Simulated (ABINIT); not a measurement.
# Nb (Im-3m) in ABINIT: a series of runs, part 2 of 2

ABINIT 10.8.3 (patched build). Earlier steps stand in the parts before.

### 4 Band structure, RPBE, spin-orbit coupling, no magnetisation

run.abi

```
# Datasets: ground state, then fixed potential
ndtset 2

# Pseudopotentials
pp_dirpath "./"
pseudos "Nb.GGA_PBE-JTH.xml"

# Structure
acell 5.4462775076 5.4462775076 5.4462775076
rprim
    -0.5773502692     0.5773502692     0.5773502692
     0.5773502692    -0.5773502692     0.5773502692
     0.5773502692     0.5773502692    -0.5773502692
ntypat 1
znucl 41
natom 1
typat 1
xcart
     0.0000000000     0.0000000000     0.0000000000

# Plane-wave basis
ecut 15.0
pawecutdg 30.0

# Exchange and correlation
ixc 15

# Bands and occupations
occopt 3
tsmear 0.05 eV

# Spin
nspinor 2
nspden 1
pawspnorb 1

# SCF cycle
nstep 100

# Output
iomode 3
prtwf 0
prteig 0
prtebands 0
enunit 1
prtden1 1

# Dataset 1
kptopt1 4
ngkpt1 11 11 11
nshiftk1 1
shiftk1 0.0 0.0 0.0
nband1 22
tolvrs1 1.0e-9

# Dataset 2: bands along G-H-N-G-P-H
iscf2 -2
getden2 1
nband2 30
nbdbuf2 2
tolwfr2 1.0e-12
kptopt2 -5
ndivsm2 8
prteig2 1
kptbounds2
     0.0000000000     0.0000000000     0.0000000000
     0.5000000000    -0.5000000000     0.5000000000
     0.0000000000     0.0000000000     0.5000000000
     0.0000000000     0.0000000000     0.0000000000
     0.2500000000     0.2500000000     0.2500000000
     0.5000000000    -0.5000000000     0.5000000000
```

Potentials or basis: JTH PAW PBE v2.0.

Command:

```bash
> abinit run.abi > log 2>&1
```

run.abo:

```text
.Version 10.8.3 of ABINIT
 DATASET    1 : space group I4 3 2 (#211); Bravais cI (body-center cubic)
================================================================================
 Values of the parameters that define the memory need for DATASET  1.
     intxc =       0    ionmov =       0      iscf =      17    lmnmax =      18
     lnmax =       6     mgfft =      20  mpssoang =       3    mqgrid =    3001
     natom =       1  nloc_mem =       2    nspden =       1   nspinor =       2
    nsppol =       1      nsym =      24    n1xccc =       1    ntypat =       1
    occopt =       3   xclevel =       2
       mpw =         370          nfft =        8000          nkpt =          66
 PAW method is used; the additional fine FFT grid is defined by:
   mgfftf=        30    nfftf =     27000
================================================================================
================================================================================

[... 1065 lines left out ...]
  10.17062   10.17062   10.17316   10.17316   18.22189   18.22189   18.86841   18.86841
  18.95622   18.95622   22.49140   22.49140   22.95432   22.95432   23.16170   23.16170
  32.32581   32.32581   33.61018   33.61018   33.61403   33.61403
 kpt#  48, nband= 30, wtk=  1.00000, kpt=  0.5000 -0.5000  0.5000 (reduced coord)
 -40.37763  -40.37763  -18.33263  -18.33263  -16.32829  -16.32829  -16.32829  -16.32829
  10.06712   10.06712   10.06712   10.06712   19.03762   19.03762   19.03762   19.03762
  19.20133   19.20133   22.14494   22.14494   22.73481   22.73481   22.73481   22.73481
  31.89478   31.89478   33.78559   33.78559   33.78559   33.78559

== END DATASET(S) ==============================================================
================================================================================

 -outvars: echo values of variables after computation  --------
            acell      5.4462775076E+00  5.4462775076E+00  5.4462775076E+00 Bohr
           etotal1    -5.7455951053E+01
            fcart1    -0.0000000000E+00 -0.0000000000E+00 -0.0000000000E+00
            rprim     -5.7735026920E-01  5.7735026920E-01  5.7735026920E-01
                       5.7735026920E-01 -5.7735026920E-01  5.7735026920E-01
                       5.7735026920E-01  5.7735026920E-01 -5.7735026920E-01
           strten1     1.6177521724E-05  1.6177521724E-05  1.6177521724E-05
                       0.0000000000E+00  0.0000000000E+00  0.0000000000E+00
 Calculation completed.
```

What came out:

```yaml
Free_energy: -1563.4561 eV
Band_gap_on_the_k_mesh: none (metal or under the smearing width)
Valence_electrons_inside_the_program's_atomic_spheres: Nb 10.13 (radii [1.1753] Å)
```

Levels at the corners of the path, in eV from the Fermi level:
```tsv
point	band 8	band 9	band 10	band 11	band 12	band 13	band 14	band 15	band 16	band 17
Γ	-29.04	-5.82	-5.82	0.37	0.37	0.37	0.37	0.48	0.48	3.25
H	-29.95	-3.55	-3.55	-3.55	-3.55	5.42	5.42	5.42	5.42	5.58
N	-29.21	-3.58	-3.58	-1.56	-1.56	2.20	2.20	3.26	3.26	3.93
Γ	-29.04	-5.82	-5.82	0.37	0.37	0.37	0.37	0.48	0.48	3.25
P	-29.71	-1.14	-1.14	-1.00	-1.00	-1.00	-1.00	4.05	4.05	4.05
H	-29.95	-3.55	-3.55	-3.55	-3.55	5.42	5.42	5.42	5.42	5.58
```

Caveat: the cutoff is too short for stress, so the log's stress isn't used; the PAW data sets were made with another functional, which shifts forces and pressure a little.

### 5 Equation of state, revPBE

run.abi

```
ndtset 7
getwfk -1
scalecart1 3*0.9795861087
scalecart2 3*0.9864848297
scalecart3 3*0.9932883884
scalecart4 3*1.0000000000
scalecart5 3*1.0066227096
scalecart6 3*1.0131594038
scalecart7 3*1.0196128224

pp_dirpath "./"
pseudos "Nb.GGA_PBE-JTH.xml"

acell 3*1.0 Angstrom
rprim
    -1.6639500000     1.6639500000     1.6639500000
     1.6639500000    -1.6639500000     1.6639500000
     1.6639500000     1.6639500000    -1.6639500000
ntypat 1
znucl 41
natom 1
typat 1
xred
     0.0000000000     0.0000000000     0.0000000000

ecut 15.0
pawecutdg 30.0

kptopt 1
ngkpt 11 11 11
nshiftk 1
shiftk 0.0 0.0 0.0

ixc 14

nband 11
occopt 3
tsmear 0.05 eV

nstep 100
tolvrs 1.0e-9

iomode 3
prtwf 1
prtden 0
prteig 0
prtebands 0
enunit 1
```

Command:

```bash
> abinit run.abi > log 2>&1
```

The run converged. Its results:

```
Equilibrium volume                      : 18.43 Å³/atom
Bulk modulus                            : 167 GPa
Pressure derivative of the bulk modulus : 3.5
```

Energy against volume, from the lowest point:
```tsv
volume (Å³/atom)	energy (meV/atom)
17.322	38.18
17.691	16.41
18.060	4.14
18.428	0.00
18.797	3.71
19.165	14.51
19.534	31.69
```

Caveat: the cutoff is too short for stress, so the log's stress isn't used; pressures at fixed basis lie under the slope of the energies; the PAW data sets were made with another functional, which shifts forces and pressure a little.

### 6 Equation of state, PBEsol

run.abi

```
ndtset 7
getwfk -1
scalecart1 3*0.9795861087
scalecart2 3*0.9864848297
scalecart3 3*0.9932883884
scalecart4 3*1.0000000000
scalecart5 3*1.0066227096
scalecart6 3*1.0131594038
scalecart7 3*1.0196128224

pp_dirpath "./"
pseudos "Nb.upf"

acell 5.4462775076 5.4462775076 5.4462775076
rprim
    -0.5773502692     0.5773502692     0.5773502692
     0.5773502692    -0.5773502692     0.5773502692
     0.5773502692     0.5773502692    -0.5773502692
ntypat 1
znucl 41
natom 1
typat 1
xred
     0.0000000000     0.0000000000     0.0000000000

ecut 1115.666836 eV

kptopt 1
ngkpt 11 11 11
nshiftk 1
shiftk 0.0 0.0 0.0

ixc -116133

nband 11
occopt 3
tsmear 0.05 eV

nstep 100
tolvrs 1.0e-10

iomode 3
prtwf 1
prtden 0
prteig 0
prtebands 0
enunit 1
```

Potentials or basis: PseudoDojo NC SR PBEsol v0.4.1 standard.

Command:

```bash
> abinit run.abi > log 2>&1
```

It converged, with:

```yaml
Equilibrium_volume: 17.61 Å³/atom
Bulk_modulus: 181 GPa
Pressure_derivative_of_the_bulk_modulus: 3.3
```

Energy against volume, from the lowest point:
| volume (Å³/atom) | energy (meV/atom) |
| --- | --- |
| 17.322 | 2.46 |
| 17.691 | 0.00 |
| 18.060 | 6.05 |
| 18.428 | 19.93 |
| 18.797 | 40.99 |
| 19.165 | 68.58 |
| 19.534 | 102.10 |

Caveat: pressures at fixed basis lie under the slope of the energies.

### 7 Summary

```tsv
task	level	potentials or basis	spin	cutoff (eV)	fine-grid cutoff	V0 of scaled cells (Å³/atom)	B0 (GPa)
equation of state	PBE+D2	JTH PAW PBE v2.0	off	408	816.342 eV	18.22	171
equation of state	revPBE+D3(BJ)	JTH PAW PBE v2.0	off	408	816.342 eV	-	-
band structure	RPBE	JTH PAW PBE v2.0	SOC, no magnetisation	408	816.342 eV	-	-
equation of state	revPBE	JTH PAW PBE v2.0	off	408	816.342 eV	18.43	167
equation of state	PBEsol	PseudoDojo NC SR PBEsol v0.4.1 standard	off	1116	-	17.61	181
```

Alike in all rows: cell as given; k mesh 11 × 11 × 11; smearing fermi-dirac 0.05 eV.

Caveats: pressures at fixed basis lie under the slope of the energies (some runs); the PAW data sets were made with another functional, which shifts forces and pressure a little (some runs); the minimum lies near or beyond the end of the volumes run (some runs).

Absolute energies hang on the potentials; compare differences alone.

### 8 Against experiment

Step 2. A measured bulk modulus of Nb is 169 GPa (quoted in “Pressure effects on the electronic structure and superconductivity of (TaNb)0.67(HfZrTi)0.33 high entropy alloy”, 2019, arxiv:1910.08312); the calculated 171 GPa misses it by +1.2 %. The fit is for a static lattice scaled at fixed shape and fixed fractional positions.

Step 5. Measured bulk modulus of Nb: 169 GPa (quoted in “Pressure effects on the electronic structure and superconductivity of (TaNb)0.67(HfZrTi)0.33 high entropy alloy”, 2019, arxiv:1910.08312). This calculation gives 167 GPa (-0.9 %). The fit is for a static lattice scaled at fixed shape and fixed fractional positions.

Step 6. Against the measured bulk modulus of Nb, 169 GPa (quoted in “Pressure effects on the electronic structure and superconductivity of (TaNb)0.67(HfZrTi)0.33 high entropy alloy”, 2019, arxiv:1910.08312), the calculated 181 GPa is off by +7.2 %. The fit is for a static lattice scaled at fixed shape and fixed fractional positions.
